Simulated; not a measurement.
Runs of the program on InRh. The structure is cubic, space group Pm-3m (No. 221). Conventional cell: a = 3.196 Å, b = 3.196 Å, c = 3.196 Å, α = 90.00°, β = 90.00°, γ = 90.00°. Around In (site symmetry m-3m) lie 8 Rh at 2.77 Å. Rh (site symmetry m-3m) is surrounded by 8 In at 2.77 Å.

```tsv
level	k mesh	cutoff (eV)	mesh quality	V0 of scaled cells (Å³/atom)	B0 (GPa)
PBE0	4 × 4 × 4	420	coarse	(c)	170
r2SCAN	8 × 8 × 8	500	not flagged	16.44	171
LDA	8 × 8 × 8	420	not flagged	(b)	190
PBEsol	8 × 8 × 8	420	not flagged	16.21	(a)
```

Alike in all rows: task equation of state; potentials or basis built-in PAW; no spin polarisation; cell as given; smearing fermi-dirac 0.05 eV.

Question: Fill in the values left out.

Answer: (a) 174; (b) 15.78; (c) 16.43.

Caveats: some runs use coarse meshes; the PAW data sets were made with another functional, which shifts forces and pressure a little (some runs).

Runs at the PBE level aren't shown here.

Cost: 4 timed runs behind this (inputs of 2 atoms) took 24 s to 5.9 min of wall time each, on 2 threads of Intel Xeon at 2.5 GHz (Skylake/Cascade Lake). The hosts were shared with other jobs. The program was a development build.
